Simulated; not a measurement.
**Mo₂C and a variant**

Base: a structure deposited in the COD whose atoms were relaxed with PBE, the cell held.

```
Mo C
1.0
     4.73500    0.00000    0.00000
     0.00000    6.02500    0.00000
     0.00000    0.00000    5.21000
Mo C
8 4
Direct
  0.24547 0.12206 0.07955
  0.25453 0.37794 0.57955
  0.74547 0.37794 0.92045
  0.75453 0.12206 0.42045
  0.75453 0.87794 0.92045
  0.74547 0.62206 0.42045
  0.25453 0.62206 0.07955
  0.24547 0.87794 0.57955
  0.00000 0.37704 0.25000
  0.50000 0.12296 0.75000
  0.00000 0.62296 0.75000
  0.50000 0.87704 0.25000
```

Atom numbers follow the list; atoms alike are taken as one site, whose name carries the number of the first.

The numbers come from a DFT calculation (PBE, plane waves and PAW, scalar-relativistic, 420 eV cutoff, Γ-centred 9×7×9 k-points, Fermi–Dirac smearing 0.05 eV).

(1) Variant: z stretched by 1 %, ions relaxed. What happens to the gradients (10²¹ V/m²)?

Answers

(1) 

```csv
site,atoms,V_zz base,η base,V_zz variant,η variant
Mo,"1, 2, 3, 4, 5, …",-5.89,0.54,-5.93,0.52
C,"9, 10, 11, 12",-0.21,0.89,0.19,0.86
```

The largest change of V_zz along a kept axis is on Mo, from -5.89 to -5.93. In per cent, |V_zz| changes by +1 on Mo (all sites that start above 2). On C the largest principal value lies along another axis in the second run, so the two V_zz can't be compared directly.

With no gap above 0.1 eV, as in a metal, the gradients can converge slowly in k. Without spin–orbit coupling (the program notes it for Mo) the gradients can shift by some per cent, and by up to a factor of two, as the program warns.

Cost: of two timed runs behind this (inputs of 12 atoms), the shorter took 16 s of wall time and the longer 35 s, on 4 threads of Intel Xeon 6975P-C (Granite Rapids). Launch command: `dft run input.yaml --threads 4 --pin off --max-ram 8192MiB --backend cpu --events-out ev --progress --plain --runs-dir out`. The hosts were shared, and the program was a development build.
